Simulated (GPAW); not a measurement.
# MgSe (Fm-3m) in GPAW: further runs

One crystal, MgSe, is run at these levels: PBEsol; tasks: relaxation of cell and atoms.

Program: GPAW 26.7.0. These are calculated values, not measurements. Logs are shortened: lines on timing, memory, paths and dates and some standing lists are left out, and cuts for length are marked. The log counts tension as positive stress, the text compression.

## Step 1: The structure

Symmetry: Fm-3m, No. 225, cubic system. Conventional cell: a = 5.451 Å, b = 5.451 Å, c = 5.451 Å, α = 90.00°, β = 90.00°, γ = 90.00°. Se (site symmetry m-3m) has 6 Mg at 2.73 Å as nearest neighbours. Mg (site symmetry m-3m) has 6 Se at 2.73 Å as nearest neighbours.

## Step 2: Relaxation of cell and atoms, PBEsol

The input, run.py:

```python
from ase.filters import FrechetCellFilter
from ase.io import read, write
from ase.optimize import BFGS
from gpaw import GPAW, PW, setup_paths

setup_paths.insert(0, '.')

atoms = read('MgSe.xyz')

calc = GPAW(mode=PW(800),
            xc='PBEsol',
            kpts={'size': (8, 8, 8), 'gamma': True},
            occupations={'name': 'fermi-dirac', 'width': 0.05},
            nbands=16,
            convergence={'density': 1e-05, 'forces': 0.0001},
            maxiter=150,
            txt='gpaw.txt')
atoms.calc = calc
opt = BFGS(FrechetCellFilter(atoms), trajectory='relax.traj', logfile='-')
done = opt.run(fmax=0.02, steps=60)
calc.write('gs.gpw')
write('result.traj', atoms)
print('Converged:', done)
print('Cell:', atoms.cell.cellpar().round(4))
print('Volume:', round(atoms.get_volume(), 4))
print(atoms.get_scaled_positions().round(5))
```

The input, MgSe.xyz:

```xyz
2
Lattice="0.0000000000 2.7255000000 2.7255000000 2.7255000000 0.0000000000 2.7255000000 2.7255000000 2.7255000000 0.0000000000" Properties=species:S:1:pos:R:3 pbc="T T T"
Se     2.7255000000      2.7255000000      2.7255000000
Mg     0.0000000000      0.0000000000      0.0000000000
```

Potentials or basis: PAW data sets generated in the run's folder for this functional, pw.

Started as:

```console
$ gpaw-setup -f PBEsol Mg Se
$ OMP_NUM_THREADS=1 python run.py
```

gpaw.txt:

```text
__  _  _
 | _ |_)|_||  |
 |__||  | ||/\| - 26.7.0

Input parameters:
  mode=PW(ecut=800.0),
  convergence={'density': 1e-05, 'forces': 0.0001},
  kpts=MonkhorstPack(size=(8, 8, 8), gamma=True),
  maxiter=150,
  nbands=16,
  occupations=Occupations(name='fermi-dirac', width=0.05),
  xc=XC(name='PBEsol')

Diagonalizing LCAO Hamiltonian
Converting LCAO to pw mode

                Se

       Mg

Atoms  # Å, Bohr magnetons
|   | symbol |        x |        y |        z |    initial magnetic moments |
|---|--------|----------|----------|----------|-----------------------------|
| 0 |     Se | 2.725500 | 2.725500 | 2.725500 | ( 0.0000,  0.0000,  0.0000) |
| 1 |     Mg | 0.000000 | 0.000000 | 0.000000 | ( 0.0000,  0.0000,  0.0000) |

Unit cell  # Å
| periodic |        x |        y |        z |  lengths |    angles |
|----------|----------|----------|----------|----------|-----------|
|      yes | 0.000000 | 2.725500 | 2.725500 | 3.854439 | 60.000000 |
|      yes | 2.725500 | 0.000000 | 2.725500 | 3.854439 | 60.000000 |
|      yes | 2.725500 | 2.725500 | 0.000000 | 3.854439 | 60.000000 |

Number of symmetries: 48
Symmetry operations  # r_c * U_cc + t_c -> r_c
|    | kind |            matrix            |
|----|------|------------------------------|
|  0 |  σ   |  1, 0, 0,  1, 0,-1,  1,-1, 0 |
|  1 |  C2  |  1, 0, 0,  1,-1, 0,  1, 0,-1 |
|  2 |  E   |  1, 0, 0,  0, 1, 0,  0, 0, 1 |
|  3 |  σ   |  1, 0, 0,  0, 0, 1,  0, 1, 0 |
|  4 |  C4  |  1, 0,-1,  1, 0, 0,  1,-1, 0 |
|  5 |  S6  |  1, 0,-1,  1,-1, 0,  1, 0, 0 |
|  6 |  σ   |  1, 0,-1,  0, 1,-1,  0, 0,-1 |
|  7 |  C3  |  1, 0,-1,  0, 0,-1,  0, 1,-1 |
|  8 |  S6  |  1,-1, 0,  1, 0, 0,  1, 0,-1 |
|  9 |  C4  |  1,-1, 0,  1, 0,-1,  1, 0, 0 |
| 10 |  C3  |  1,-1, 0,  0,-1, 1,  0,-1, 0 |
| 11 |  σ   |  1,-1, 0,  0,-1, 0,  0,-1, 1 |
| 12 |  σ   |  0, 1, 0,  1, 0, 0,  0, 0, 1 |
| 13 |  C4  |  0, 1, 0,  0, 1,-1, -1, 1, 0 |
| 14 |  C3  |  0, 1, 0,  0, 0, 1,  1, 0, 0 |
| 15 |  S6  |  0, 1, 0, -1, 1, 0,  0, 1,-1 |
| 16 |  C2  |  0, 1,-1,  1, 0,-1,  0, 0,-1 |
| 17 |  σ   |  0, 1,-1,  0, 1, 0, -1, 1, 0 |
| 18 |  S4  |  0, 1,-1,  0, 0,-1,  1, 0,-1 |
| 19 |  C4  |  0, 1,-1, -1, 1, 0,  0, 1, 0 |
| 20 |  C3  |  0, 0, 1,  1, 0, 0,  0, 1, 0 |
| 21 |  σ   |  0, 0, 1,  0, 1, 0,  1, 0, 0 |
| 22 |  S6  |  0, 0, 1,  0,-1, 1, -1, 0, 1 |
| 23 |  C4  |  0, 0, 1, -1, 0, 1,  0,-1, 1 |
| 24 |  S4  |  0, 0,-1,  1, 0,-1,  0, 1,-1 |
| 25 |  C3  |  0, 0,-1,  0, 1,-1,  1, 0,-1 |
| 26 |  C2  |  0, 0,-1,  0,-1, 0, -1, 0, 0 |
| 27 |  S6  |  0, 0,-1, -1, 0, 0,  0,-1, 0 |
| 28 |  S4  |  0,-1, 1,  1,-1, 0,  0,-1, 0 |
| 29 |  C4  |  0,-1, 1,  0, 0, 1, -1, 0, 1 |
| 30 |  C2  |  0,-1, 1,  0,-1, 0,  1,-1, 0 |
| 31 |  σ   |  0,-1, 1, -1, 0, 1,  0, 0, 1 |
| 32 |  C3  |  0,-1, 0,  1,-1, 0,  0,-1, 1 |
| 33 |  S6  |  0,-1, 0,  0, 0,-1, -1, 0, 0 |
| 34 |  S4  |  0,-1, 0,  0,-1, 1,  1,-1, 0 |
| 35 |  C2  |  0,-1, 0, -1, 0, 0,  0, 0,-1 |
| 36 |  C2  | -1, 1, 0,  0, 1, 0,  0, 1,-1 |
| 37 |  S6  | -1, 1, 0,  0, 1,-1,  0, 1, 0 |
| 38 |  S4  | -1, 1, 0, -1, 0, 1, -1, 0, 0 |
| 39 |  C3  | -1, 1, 0, -1, 0, 0, -1, 0, 1 |
| 40 |  S6  | -1, 0, 1,  0, 0, 1,  0,-1, 1 |
| 41 |  C2  | -1, 0, 1,  0,-1, 1,  0, 0, 1 |
| 42 |  C3  | -1, 0, 1, -1, 1, 0, -1, 0, 0 |
| 43 |  S4  | -1, 0, 1, -1, 0, 0, -1, 1, 0 |
| 44 |  C2  | -1, 0, 0,  0, 0,-1,  0,-1, 0 |
| 45 |  i   | -1, 0, 0,  0,-1, 0,  0, 0,-1 |
[... 71 lines left out ...]

    Using partial waves for Se as LCAO basis

  Mg:
    name:    Magnesium
    Z:       12.0
    valence: 10
    core:    2
    charge:  0.0  # [|e|]
    compensation charges:
      type: gauss
      rc: 0.33  # [Å]
      lmax: 2
    cutoffs:
      filter: 1.86  # [Å]
      core: 0.54  # [Å]
    projectors
    | kind |    occ | energy [eV] | rcut [Å] |
    |------|--------|-------------|----------|
    |   2s |  2.000 |     -79.588 |    1.090 |
    |   3s |  2.000 |      -4.679 |    1.090 |
    |   2p |  6.000 |     -46.550 |    1.085 |
    |   3p |  0.000 |      -1.306 |    1.085 |
    |    d |        |       0.000 |    1.037 |

    Using partial waves for Mg as LCAO basis

Reference energy: -71496.016937  # eV

eigensolver:
  PPCG
  Converge bands: occupied
  niter=2

density mixing:
  MSR1-Mixer
  Pratt-step length: 0.05
  Maximum mixing coefficient: 0.75
  Old densities: 10
  SVD Regularization: 0.005
  Good broyden scale: 1.0
  Trust region scale: 1.0
  Backstep threshold: 4.0
  History deletion threshold: 6.0
  Fourier metric: weight=20.0, sigma=0.015

occupation numbers:
  Fermi-Dirac:
    width: 0.0500  # eV

poisson solver:
  ecut: 6400.0  # eV

xc functional:
  name: PBEsol with 2 nearest neighbor stencil

convergence criteria:
- Maximum integral of absolute [dens]ity change: 1e-05 electrons / valence electron
- Maximum change in the atomic [forces] across last 2 cycles: 0.0001 eV/Ang OR
Maximum error relative to the maximum force is below inf
- Maximum [total energy] change in last 3 cyles: 0.0005 eV / valence electron
- Maximum integral of absolute [eigenst]ate change: 4e-08 eV^2 / valence electron
maximum number of iterations: 150

SCF iterations
|iter     | |      energy | eigst |  dens |force |
|---------|-|-------------|-------|-------|------|
|iter:   1| |   -8.423104 | -0.07 |       |      |
|iter:   2| |   -8.382357 | -2.36 | -1.20 |      |
|iter:   3| |   -8.203553 | -1.96 | -1.24 |      |
|iter:   4| |   -8.204604 | -3.50 | -1.85 |      |
|iter:   5| |   -8.205002c| -4.30 | -2.30 |      |
|iter:   6| |   -8.205008c| -6.02 | -3.46 |      |
|iter:   7| |   -8.205008c| -7.13 | -3.96 |      |
|iter:   8| |   -8.205008c| -8.53c| -4.85 |      |
|iter:   9| |   -8.205008c| -9.00c| -5.62c|      |
|iter:  10| |   -8.205008c| -9.56c| -6.09c|-23.57c|

Converged in 10 steps
Energy contributions relative to reference atoms: (reference = -71496.016937)

Energy contributions:
  Kinetic:           9.503604
  Coulomb:          -7.942151
  Zero:             -0.058609
  External:          0.000000
  Xc:               -9.707852
  Entropy:          -0.000000
  Spinorbit:         0.000000
  ----------------------------
  Free energy:      -8.205008
  Extrapolated:     -8.205008

dipole moment: (-7.827399, -7.827399, -7.827399)  # |e|*Ang

Fermi level: 5.779
Eigenvalues  # (at kpt = [0.000, 0.000, 0.000])
| band index |      eig [eV] | occ [0-2] |
|------------|---------------|-----------|
|          0 |       -70.227 |     2.000 |
|          1 |       -37.198 |     2.000 |
|          2 |       -37.198 |     2.000 |
|          3 |       -37.198 |     2.000 |
|          4 |        -8.091 |     2.000 |
|          5 |         4.870 |     2.000 |
[... 8 lines left out ...]
|         14 |        15.686 |     0.000 |
|         15 |        16.093 |     0.000 |

Gap: 1.778 eV
Transition (v -> c):
  (s=0, k=0, n=7, [0.00, 0.00, 0.00]) -> (s=0, k=24, n=8, [0.50, 0.50, 0.00])
Direct/indirect transitions are different
Direct gap: 2.515 eV
Transition at: (s=0, k=0, n=7, [0.00, 0.00, 0.00])

Stress tensor  # eV/Ang^3
|         x |         y |         z |
|-----------|-----------|-----------|
| -0.000008 | -0.000000 |  0.000000 |
| -0.000000 | -0.000008 |  0.000000 |
|  0.000000 |  0.000000 | -0.000008 |

Forces  # eV/Ang
|       x |       y |       z |
|---------|---------|---------|
| 0.00000 | 0.00000 | 0.00000 |  # Se   0
| 0.00000 | 0.00000 | 0.00000 |  # Mg   1

# Writing to gs.gpw (mode='')
```

Wall time 25 s (1 thread of Arm Neoverse V1, shared host); peak memory 0.17 GiB.

What came out:

| Property | Result |
| --- | --- |
| Free energy | -8.2050 eV |
| Pressure after relaxing | 0.0 GPa |
| Band gap on the k mesh | 1.78 eV, indirect (least direct gap 2.52 eV) |

Final structure:
```
Se Mg
1.0
     0.00000    2.72550    2.72550
     2.72550    0.00000    2.72550
     2.72550    2.72550    0.00000
Se Mg
1 1
Direct
  0.50000 0.50000 0.50000
  0.00000 0.00000 0.00000
```

Caveat: the relaxation stopped at its first step, so nothing moved; the real-space grid changes only in steps as the cell moves.

## Step 3: Relaxation of cell and atoms, PBEsol, target pressure 2 GPa, at which the enthalpy is minimised

run.py: that of step 2 with these lines changed.

```diff
@@ -3,2 +3,3 @@
 from ase.optimize import BFGS
+from ase.units import GPa
 from gpaw import GPAW, PW, setup_paths
@@ -18,3 +19,3 @@
 atoms.calc = calc
-opt = BFGS(FrechetCellFilter(atoms), trajectory='relax.traj', logfile='-')
+opt = BFGS(FrechetCellFilter(atoms, scalar_pressure=2 * GPa), trajectory='relax.traj', logfile='-')
 done = opt.run(fmax=0.02, steps=60)
```

MgSe.xyz is that of step 2.

Potentials or basis: PAW data sets generated in the run's folder for this functional, pw.

Started as:

```console
$ gpaw-setup -f PBEsol Mg Se
$ OMP_NUM_THREADS=1 python run.py
```

It took 55 s on 1 thread of Arm Neoverse V1, shared host; peak memory 0.2 GiB.

Results (log left out):

```
Free energy                                            : -8.1976 eV
Relaxed volume                                         : 19.66 Å³/atom
Relaxed cell                                           : a = 3.817 Å, b = 3.817 Å, c = 3.817 Å, α = 60.00°, β = 60.00°, γ = 60.00°
Space group after relaxing (to 0.05 Å)                 : Fm-3m (No. 225)
Energy change on relaxing (the enthalpy is what falls) : +3.7 meV/atom
Ionic steps                                            : 3
Pressure after relaxing                                : 2.1 GPa
Band gap on the k mesh                                 : 1.82 eV, indirect (least direct gap 2.72 eV)
```

Step by step:
```
step  energy change (eV)  largest force (eV/Å)  pressure (GPa)  volume (Å³)
   1              0.0000                0.0000            0.00        40.49
   2              0.0003                0.0000            0.36        40.27
   3              0.0074                0.0000            2.05        39.31
```

Final structure:
```yaml
crystal:
  lattice:
    - [0.00000, 2.69875, 2.69875]
    - [2.69875, 0.00000, 2.69875]
    - [2.69875, 2.69875, 0.00000]
  atoms:
    - { symbol: Se, position: [0.50000, 0.50000, 0.50000] }
    - { symbol: Mg, position: [0.00000, 0.00000, 0.00000] }
```

Levels at points of the mesh, in eV from the valence-band top:
```tsv
k point	band 4	band 5	band 6	band 7	band 8	band 9	band 10	band 11	band 12
(0.00, 0.00, 0.00)	-42.02	-13.13	0.00	0.00	0.00	2.72	7.34	7.34	7.34
(0.50, 0.50, 0.00)	-42.02	-11.58	-4.47	-1.87	-1.87	1.82	3.76	11.93	12.42
(0.50, 0.50, 0.50)	-42.02	-11.93	-5.15	-0.62	-0.62	3.75	6.09	6.09	8.87
```

Caveat: the real-space grid changes only in steps as the cell moves. A k mesh can miss the band edges.

## Step 4: Relaxation of cell and atoms, PBEsol, target pressure 5 GPa, at which the enthalpy is minimised

run.py: that of step 3 with these lines changed.

```diff
@@ -19,3 +19,3 @@
 atoms.calc = calc
-opt = BFGS(FrechetCellFilter(atoms, scalar_pressure=2 * GPa), trajectory='relax.traj', logfile='-')
+opt = BFGS(FrechetCellFilter(atoms, scalar_pressure=5 * GPa), trajectory='relax.traj', logfile='-')
 done = opt.run(fmax=0.02, steps=60)
```

MgSe.xyz is that of step 3.

Started as:

```console
$ gpaw-setup -f PBEsol Mg Se
$ OMP_NUM_THREADS=1 python run.py
```

Wall time 73 s (1 thread of Arm Neoverse V1, shared host); peak memory 0.22 GiB.

Results (log left out):

```
Free energy                                            : -8.1665 eV
Relaxed volume                                         : 18.94 Å³/atom
Relaxed cell                                           : a = 3.770 Å, b = 3.770 Å, c = 3.770 Å, α = 60.00°, β = 60.00°, γ = 60.00°
Space group after relaxing (to 0.05 Å)                 : Fm-3m (No. 225)
Energy change on relaxing (the enthalpy is what falls) : +19.2 meV/atom
Ionic steps                                            : 4
Pressure after relaxing                                : 5.0 GPa
Band gap on the k mesh                                 : 1.88 eV, indirect (least direct gap 2.98 eV)
```

Step by step:
```tsv
step	energy change (eV)	largest force (eV/Å)	pressure (GPa)	volume (Å³)
1	0.0000	0.0000	0.00	40.49
2	0.0015	0.0000	0.91	39.95
3	0.0430	0.0000	5.30	37.74
4	0.0385	0.0000	4.98	37.88
```

Final structure:
```
CELL_PARAMETERS angstrom
0.00000 2.66561 2.66561
2.66561 0.00000 2.66561
2.66561 2.66561 0.00000
ATOMIC_POSITIONS crystal
Se 0.50000 0.50000 0.50000
Mg 0.00000 0.00000 0.00000
```

Levels at points of the mesh, in eV from the valence-band top:
| k point | band 6 | band 7 | band 8 | band 9 | band 10 | band 11 |
| --- | --- | --- | --- | --- | --- | --- |
| (0.00, 0.00, 0.00) | 0.00 | 0.00 | 0.00 | 2.98 | 7.32 | 7.32 |
| (0.50, 0.50, 0.00) | -4.68 | -1.97 | -1.97 | 1.88 | 3.64 | 12.31 |
| (0.50, 0.50, 0.50) | -5.37 | -0.67 | -0.67 | 3.79 | 6.13 | 6.13 |

Caveat: the real-space grid changes only in steps as the cell moves. A hybrid or GW would open this gap; PBEsol tends to underestimate it.

(Part 1 of 2 ends here.)
